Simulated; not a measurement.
# Structure optimisation: samarium, Sm-type (9R)

Level of theory: DFT, r2SCAN, plane waves (500 eV) with PAW, scalar-relativistic. The PAW files were generated under PBE, with cores re-solved for the functional.

k-point mesh 10×10×10, Fermi-Dirac smearing 0.05 eV, starting moments 5.00 ×3 μB. Cell and atoms relax.

Starting structure:

```
Sm
1.0
     1.81044    1.04526    8.74973
    -1.81044    1.04526    8.74973
     0.00000   -2.09051    8.74973
Sm
3
Direct
  0.00000 0.00000 0.00000
  0.22222 0.22222 0.22222
  0.77778 0.77778 0.77778
```

**Question.** What cell does the relaxation end in?

**Answer.** R-3m (spin ignored) with a = 3.873 Å, c = 27.772 Å (c/a = 7.170); 40.09 Å³ per atom against 33.12 at the start (21.1 %).

**Question.** How much energy does the relaxation gain?

**Answer.** 75.3 meV per atom.

**Question.** Which magnetic state does it end in?

**Answer.** ferromagnetic, net 6.82 μB per atom; moments 6.29 ×2, 6.22 μB.

Real samarium is trivalent; semilocal functionals lean to a larger, divalent-like cell.

The f occupation was not exhaustively searched.

Run time: the r2SCAN relaxation behind this (3 atoms in its input) took 6.3 min (wall time) on 4 threads (processor not recorded). The program was a development build.
